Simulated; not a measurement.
## NbTe2: the effect of target pressure

NbTe2:

```
Te Nb
1.0
     3.72046    0.00000    0.00000
    -1.86023    3.22202    0.00000
     0.00000    0.00000    7.14827
Te Nb
2 1
Cartesian
  0.0000 2.1480 1.8183
  1.8602 1.0740 5.3300
  0.0000 0.0000 0.0000
```

Measurements of this composition are mostly on another form, of space group No. 12.

Alike in all runs:

```yaml
Program: an electronic-structure code
Task: relaxation of cell and atoms
Functional: r2SCAN
Potentials_or_basis: built-in PAW
Cutoff: "500 eV (not typed: the program's choice for these potentials)"
k_mesh: 8 × 8 × 4
Occupations: fermi-dirac, width 0.05 eV
Spin: no spin polarisation
```

Each run relaxes the cell or the atoms first.

```csv
target pressure,relaxed volume (Å³/atom)
0 GPa,28.19
2 GPa,26.48
5 GPa,24.98
10 GPa,23.32
20 GPa,?
30 GPa,20.03
```

Task: What does the run with target pressure 20 GPa give?

Result: Relaxed volume 21.34 Å³/atom.

Worked out: In Murnaghan's law V^(-B') rises as a straight line in P. The other rows fit best with B' = 5.5, V0 = 28.11 Å³/atom and B0 = 30 GPa, which gives 21.27 Å³/atom at 20 GPa, against the run's 21.34.

Caveats: the plane-wave basis is chosen anew once the cell has moved, so the energies of steps on either side of that aren't comparable; the PAW data sets come from PBE, with cores solved anew for the run's functional, which leaves a small shift of forces and pressure; the volume moved by over 15 % (some runs).

Timing: 6 timed runs behind this (r2SCAN cell relaxation; inputs of 3 atoms) needed 22 to 33 s of wall time each (median 29 s), on 2 threads of Intel Xeon 6975P-C (Granite Rapids). Launch command: `dft run input.yaml --threads 2 --pin off --max-ram 5632MiB --backend cpu --events-out ev --progress --plain --runs-dir out`. The hosts were shared with other jobs. The program was a development build.
